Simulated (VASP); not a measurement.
# SiO2 (Quartz): relaxation of cell and atoms with PBEsol

The system is SiO2 (Quartz).

```xyz
9
Lattice="4.9158 0.0000 0.0000 -2.4579 4.2572 0.0000 0.0000 0.0000 5.4091" Properties=species:S:1:pos:R:3 pbc="T T T"
Si    2.6068    0.0000    1.8030
Si   -1.3034    2.2576    3.6061
Si    1.1545    1.9996    0.0000
O    -0.2994    1.7633    4.7654
O     1.0805    3.1163    1.1594
O    -0.7811    3.6348    2.9624
O     1.6768    0.6224    0.6437
O     2.1585    2.4939    4.2497
O     3.5384    1.1409    2.4467
```

| Property | Result |
| --- | --- |
| Program | VASP 6.6.1 |
| Task | relaxation of cell and atoms |
| Functional | PBEsol |
| Potentials or basis | VASP PAW PBE potentials, release 64 (Si, O) |
| Cutoff | 600 eV |
| k mesh | 6 × 6 × 5 |
| Occupations | gaussian, width 0.03 eV |
| Spin | no spin polarisation |
| Further INCAR settings | ALGO = Normal; EDIFF = 1e-06; IBRION = 2; EDIFFG = -0.01; NSW = 90; ISIF = 3 |

| Quantity | Value |
| --- | --- |
| Relaxed volume | 12.83 Å³/atom |
| Relaxed cell | a = 4.949 Å, b = 4.949 Å, c = 5.445 Å, α = 90.00°, β = 90.00°, γ = 120.00° |
| Space group after relaxing (to 0.05 Å) | P3_121 (No. 152) |
| Energy gained by relaxing | 4.3 meV/atom |
| Ionic steps | 7 |
| Pressure after relaxing | 0.0 GPa |
| Largest force after relaxing | 0.008 eV/Å |
| Band gap on the k mesh | 5.71 eV, indirect (least direct gap 6.02 eV) |

Forces in eV/Å, atoms in the order of the input:
```
Si  -0.008  0.000  0.000
Si   0.004 -0.007  0.000
Si   0.004  0.007  0.000
O   -0.006 -0.004 -0.004
O    0.006 -0.003 -0.004
O   -0.001  0.007 -0.004
O   -0.001 -0.007  0.004
O   -0.006  0.004  0.004
O    0.006  0.003  0.004
```

The path:
| step | energy change (eV) | largest force (eV/Å) | pressure (GPa) | volume (Å³) |
| --- | --- | --- | --- | --- |
| 1 | 0.0000 | 0.3017 | 4.60 | 113.20 |
| 2 | 0.0445 | 0.3965 | -6.18 | 119.22 |
| 3 | -0.0386 | 0.0140 | -0.06 | 115.59 |
| 4 | -0.0386 | 0.0173 | 0.04 | 115.54 |
| 5 | -0.0387 | 0.0130 | 0.03 | 115.52 |
| 6 | -0.0387 | 0.0195 | 0.04 | 115.50 |
| 7 | -0.0387 | 0.0082 | 0.02 | 115.50 |

Final structure:
```
Si O
1.0
     4.94926    0.00000    0.00000
    -2.47463    4.28619    0.00000
     0.00000    0.00000    5.44460
Si O
3 6
Direct
  0.53020 0.00000 0.33333
  0.00000 0.53020 0.66667
  0.46980 0.46980 0.00000
  0.14507 0.41281 0.88151
  0.58719 0.73227 0.21485
  0.26773 0.85493 0.54818
  0.41281 0.14507 0.11849
  0.73227 0.58719 0.78515
  0.85493 0.26773 0.45182
```

Levels at points of the mesh, in eV from the valence-band top:
```csv
k point,band 20,band 21,band 22,band 23,band 24,band 25,band 26,band 27,band 28,band 29
"(0.00, 0.00, 0.00)",-1.00,-1.00,-0.69,-0.31,-0.31,5.71,9.03,9.03,9.49,9.49
"(0.50, 0.00, 0.00)",-1.09,-1.02,-0.76,-0.27,-0.04,7.94,8.71,9.39,9.42,10.25
```

Run time: 110 s on 8 MPI ranks on Intel(R) Xeon(R) Platinum 8488C (Sapphire Rapids), on a shared host, peak memory 0.34 GiB a rank.

Caveat: the PAW data sets were made with another functional, which shifts forces and pressure a little; an odd mesh through Γ misses points on the zone boundary, where band edges often lie. Expect the measured gap to be larger: semilocal functionals such as PBEsol lack the derivative discontinuity.
